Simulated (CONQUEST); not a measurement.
GaAs:

```
As Ga
1.0
     3.99777    0.00000    0.00000
     0.00000    3.99777    0.00000
     0.00000    0.00000    5.65370
As Ga
2 2
Direct
  0.00000 0.50000 0.25000
  0.50000 0.00000 0.75000
  0.00000 0.00000 0.00000
  0.50000 0.50000 0.50000
```

- Program: CONQUEST 1.3
- Task: single point
- Functional: PBE
- Potentials or basis: PseudoDojo NC PBE, DZP, grid cutoff 120 Ha
- k mesh: 7 × 7 × 5
- Occupations: fermi-dirac, width 0.05 eV
- Spin: no spin polarisation

On this cell: pressure 3.9 GPa; largest force zero by symmetry; band gap on the k mesh 0.55 eV.

The same run follows on a disturbed copy (atoms moved at random, drawn with an rms of 0.05 Å):

```
As Ga
1.0
     3.99777    0.00000    0.00000
     0.00000    3.99777    0.00000
     0.00000    0.00000    5.65370
As Ga
2 2
Direct
  0.00826 0.50906 0.24884
  0.50826 0.00906 0.74884
  0.48894 0.50016 0.50949
  0.98894 0.00016 0.00949
```

Task: What changes?

Result: The energy moves by +24.6 meV/atom; pressure 4.3 GPa; largest force 0.930 eV/Å; band gap on the k mesh 0.22 eV.

Forces on the atoms (eV/Å):
```
As  -0.629 -0.409  0.529
As  -0.629 -0.409  0.529
Ga   0.637  0.414 -0.536
Ga   0.637  0.414 -0.536
```

Caveats: the basis of atomic orbitals isn't converged, which shifts pressures, moduli and gaps; the box holds several primitive cells, so bands are folded and the points are those of the box's own zone (some runs); the run breaks the cell's symmetry a little (some runs); an odd mesh through Γ misses points on the zone boundary, where band edges often lie (some runs).

Of two timed runs behind this (PBE single point), the shorter needed 70 s of wall time and the longer 71 s, on one thread of Intel Xeon 6975P-C (Granite Rapids) or Intel Xeon Platinum 8375C (Ice Lake). Launch command: `Conquest`. The hosts were shared with other jobs, which can slow a run.
